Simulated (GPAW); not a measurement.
Crystal: BaO2.

```xyz
3
Lattice="-1.9008 1.9008 3.3893 1.9008 -1.9008 3.3893 1.9008 1.9008 -3.3893" Properties=species:S:1:pos:R:3 pbc="T T T"
Ba    0.0000    0.0000    0.0000
O     0.0000    0.0000    4.1302
O     0.0000    0.0000    2.6484
```

Base run:

```yaml
Program: GPAW 26.7.0
Functional: PBEsol
Potentials_or_basis: PAW data sets generated in the run's folder for this functional
Cutoff: 800 eV
Basis: pw
k_mesh: 7 × 7 × 7
Occupations: fermi-dirac, width 0.05 eV
Spin: no spin polarisation
```

Its results: band gap on the k mesh 2.10 eV, indirect (least direct gap 2.12 eV); pressure -0.5 GPa; largest force 0.224 eV/Å.

Problem. The run is repeated on the same cell with these changes: functional from PBEsol to LDA; potentials or basis from PAW data sets generated in the run's folder for this functional to the program's PAW data sets (release 1.2.1) made for this functional. What comes out?

Solution. Band gap on the k mesh 2.04 eV, indirect (least direct gap 2.06 eV); pressure -3.9 GPa; largest force 0.498 eV/Å.

Caveats: spin-orbit coupling is left out, which moves the levels of the heavy elements.

A k mesh can miss the band edges.

Wall-clock times with 3 atoms in the input: LDA band structure, 38 s; PBEsol band structure, 41 s. They ran on one thread of AMD EPYC 9R45 (Zen 5). Each time covers all that its run computed. The hosts were shared, so the times are rough.
